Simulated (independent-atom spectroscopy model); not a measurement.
# Al₅C₃N: photoelectron survey

Material: Al₅C₃N, density 2.967 g/cm³ (from a DFT-relaxed cell). Peak areas are calculated for a homogeneous solid (computed cross sections, dipole angular factors, TPP-2M paths, tabulated binding energies of the elements, no chemical shifts). The TPP-2M gap parameter is set to 0, which shortens the paths if the solid is an insulator. At this photon energy non-dipole terms are ignored and TPP-2M is extrapolated. Listed are full shells bound by more than 14 eV, with kinetic energy above 150 eV and area above 1 % of the strongest (a doublet is listed only if both partners pass the cuts on binding and kinetic energy, and then whole if its stronger partner passes 1 %); Auger lines and the 2s levels of N, O and F are left out, and shallow levels are bands in real solids.

Input settings:

```yaml
task: "xps"
elements: ["Al", "C", "N"]
counts: [5, 3, 1]
density: 2.967   # g/cm^3
photon_energy: 9251.7   # eV
source_analyser_angle: 90   # deg
valence_electrons: 32
tpp_gap_parameter: 0.0   # eV
```

Conditions: photon energy 9251.7 eV, 90° between source and analyser.

| binding energy (eV) | assignment | relative intensity |
| --- | --- | --- |
| 117.8 | Al 2s | 7.3 |
| 284.2 | C 1s | 2.6 |
| 401.6 | N 1s | 1.7 |
| 1559.0 | Al 1s | 100.0 |
